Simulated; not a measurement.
**Deforming SrCd**

```xyz
2
Lattice="4.0356 0.0000 0.0000 0.0000 4.0356 0.0000 0.0000 0.0000 4.0356" Properties=species:S:1:pos:R:3 pbc="T T T"
Sr    2.0178    2.0178    2.0178
Cd    0.0000    0.0000    0.0000
```

Atom numbers follow the list: Sr1, Cd2.

Conventional cell: a = 4.036 Å, b = 4.036 Å, c = 4.036 Å, α = 90.00°, β = 90.00°, γ = 90.00°. Sr (atom 1) is surrounded by 8 Cd at 3.49 Å. Cd (atom 2) is surrounded by 8 Sr at 3.49 Å.

The cell is the one relaxed in the Materials Project (mp-30496), not relaxed further here; entries there can be hypothetical.

All numbers below come from an electronic-structure code, DFT, r2SCAN, all-electron LAPW, scalar-relativistic.

Numerical set-up: a Γ-centred 9×9×9 k mesh, Fermi–Dirac smearing of 0.05 eV, basis error target 0.5 meV/atom, no spin polarisation.

The unchanged cell is at 0.09 GPa.

In a metal, stresses and small energies carry noise from the k mesh.

x, y and z are the Cartesian axes of the cell as listed; fractional coordinates follow a strain, and an engineering shear is twice the off-diagonal strain component.

Q: With this change (xy engineering shear strain of -4 %), what becomes of the energy and stress?

A: Energy change +4 meV/atom; stress change (xx, yy, zz, yz, xz, xy) 0.03, 0.03, 0.07, 0.00, 0.00, 0.87 GPa, compression positive.

With xy engineering shear strain of -1 %: energy change under 1 meV/atom; stress change (xx, yy, zz, yz, xz, xy) 0.00, 0.00, 0.00, 0.00, 0.00, 0.23 GPa, compression positive.

Q: With this change (atom 2 (Cd) moved by (0.0849, 0.0849, 0.0000) Å), what becomes of the energy and stress and forces?

A: Energy change +7 meV/atom; stress change (xx, yy, zz, yz, xz, xy) 0.08, 0.08, 0.13, 0.00, 0.00, 0.11 GPa, compression positive; change of the force on Cd2 (-0.167, -0.167, 0.000) eV/Å.

Q: What force constant does this one finite step give for Cd2 along its displacement (all its periodic images move with it)?

A: k = −ΔF·u/|u|² = 1.97 eV/Å², so the force pulls the atom back.

Cost: 4 timed runs behind this (inputs of 2 atoms) took 19 to 60 s of wall time each, on one thread of Intel Xeon Platinum 8488C (Sapphire Rapids), where recorded. Launch command of the longest: `dft run input.yaml --threads 1 --pin off --max-ram 2048MiB --backend cpu --events-out ev --progress --plain --runs-dir out`. Some hosts were shared, so the times are rough. The program was a development build.
